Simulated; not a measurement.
# Ti2O under changes of volume

One of the cells (11.596 Å³/atom); the others are scaled copies at fixed shape and fractional positions:

```
CELL_PARAMETERS angstrom
2.91940 0.00000 0.00000
-1.45970 2.52827 0.00000
0.00000 0.00000 4.71300
ATOMIC_POSITIONS crystal
Ti 0.33333 0.66667 0.72126
Ti 0.66667 0.33333 0.27874
O 0.00000 0.00000 0.00000
```

* Program: an electronic-structure code
* Functional: PBE
* Potentials or basis: built-in PAW
* Cutoff: 420 eV (not typed: the program's choice for these potentials)
* k mesh: 10 × 10 × 6
* Occupations: fermi-dirac, width 0.05 eV
* Spin: no spin polarisation

| volume (Å³/atom) | energy over the lowest point (meV/atom) | pressure (GPa) | largest force (eV/Å) |
| --- | --- | --- | --- |
| 10.900 | 109.28 | 28.0 | 1.136 |
| 11.132 | 73.11 | 22.1 | 1.131 |
| 11.364 | ? | ? | ? |
| 11.596 | 24.38 | 11.9 | 1.108 |
| 11.828 | 10.41 | 7.5 | 1.092 |
| 12.059 | 2.46 | 3.5 | 1.074 |
| 12.291 | 0.00 | -0.1 | 1.054 |

Problem. What does the run at 11.364 Å³/atom give?

Solution. Energy over the lowest point 45.05 meV/atom; pressure 16.7 GPa; largest force 1.121 eV/Å.

Worked out: A Birch-Murnaghan fit of order 3 (a polynomial in V^(-2/3)) to the other rows has its minimum at 12.29 Å³/atom with B0 = V·E''(V) = 183 GPa and B' = 4.1 at fixed shape and positions, which overstates the stiffness. It gives 45.07 meV/atom at 11.364 Å³/atom, against the run's 45.05, and -dE/dV = 16.7 GPa, against 16.7.

Energies are extrapolated to zero smearing.

Caveats: forces of over 1 eV/Å show positions far from the minimum, so gaps and moduli don't describe the material at rest.

Run times: 7 timed runs behind this (PBE single point; inputs of 3 atoms) needed 2.1 to 3.6 s of wall time each (median 2.6 s), on one thread of Intel Xeon at 2.3 GHz. Launch command: `dft run input.yaml --threads 1 --pin off --max-ram 3584MiB --backend cpu --events-out ev --progress --plain --runs-dir out`. The hosts were shared, and the program was a development build.
